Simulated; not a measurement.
**Cd2SeS: relaxation of cell and atoms with HSE06**

Cd2SeS:

```
Cd Se S
1.0
     4.29765    0.00000    0.00000
    -2.14883    3.72188    0.00000
     0.00000    0.00000    7.00787
Cd Se S
2 1 1
Direct
  0.33333 0.66667 0.00964
  0.00000 0.00000 0.49023
  0.33333 0.66667 0.62575
  0.00000 0.00000 0.12238
```

The cell comes from a database or a generator and needn't be the stable form of this composition.

```
Program             : unnamed code
Task                : relaxation of cell and atoms
Functional          : HSE06
Potentials or basis : built-in PAW
Cutoff              : 420 eV (not typed: the program's choice for these potentials)
k mesh              : 4 × 4 × 2
Occupations         : fermi-dirac, width 0.05 eV
Spin                : no spin polarisation
```

The relaxed volume is 27.25 Å³/atom and the relaxed cell is a = 4.262 Å, b = 4.262 Å, c = 6.929 Å, α = 90.00°, β = 90.00°, γ = 120.00°. The space group after relaxing (to 0.05 Å) is P3m1 (No. 156). The energy gained by relaxing is 3.7 meV/atom. The ionic steps are 4. The pressure after relaxing is 0.0 GPa. The largest force after relaxing is 0.004 eV/Å. The band gap on the k mesh is 1.70 eV, direct.

Forces on the atoms (eV/Å):
```
Cd   0.000  0.000 -0.004
Cd   0.000  0.000  0.003
Se   0.000  0.000  0.003
S    0.000  0.000 -0.002
```

The path:
```
step  energy change (eV)  largest force (eV/Å)  volume (Å³)
   1              0.0000                0.0308       112.09
   2             -0.0154                0.0590       107.94
   3             -0.0167                0.0039       109.00
   4             -0.0149                0.0041       109.00
```

Final structure:
```
CELL_PARAMETERS angstrom
4.26210 0.00000 0.00000
-2.13105 3.69109 0.00000
0.00000 0.00000 6.92886
ATOMIC_POSITIONS crystal
Cd 0.33333 0.66667 0.01055
Cd 0.00000 0.00000 0.48965
Se 0.33333 0.66667 0.62608
S 0.00000 0.00000 0.12173
```

Levels at points of the mesh, in eV from the valence-band top:
| k point | band 27 | band 28 | band 29 | band 30 | band 31 | band 32 | band 33 | band 34 | band 35 | band 36 |
| --- | --- | --- | --- | --- | --- | --- | --- | --- | --- | --- |
| (0.00, 0.00, 0.00) | -1.03 | -1.03 | -0.19 | 0.00 | 0.00 | 1.70 | 3.39 | 7.11 | 7.11 | 7.48 |
| (0.00, 0.00, -0.50) | -2.62 | -0.86 | -0.86 | -0.19 | -0.19 | 3.29 | 3.60 | 6.64 | 7.21 | 7.41 |
| (0.00, -0.50, 0.00) | -3.78 | -2.83 | -2.10 | -1.44 | -0.82 | 4.27 | 4.49 | 5.74 | 7.24 | 7.68 |
| (0.00, -0.50, -0.50) | -4.33 | -1.79 | -1.64 | -1.32 | -1.19 | 4.01 | 4.06 | 5.88 | 6.11 | 8.46 |

Wall time 49 s on 1 × NVIDIA H100 80GB HBM3 with 2 threads of AMD EPYC 7R13 Processor (Zen 3), on a shared host, peak memory 2 GiB.

Caveat: the k mesh is coarse (spacing up to 0.45 Å⁻¹), so the values aren't converged, least of all with exact exchange; the plane-wave basis is chosen anew once the cell has moved, so the energies of steps on either side of that aren't comparable; the PAW data sets come from PBE, with cores solved anew for the run's functional, which leaves a small shift of forces and pressure.
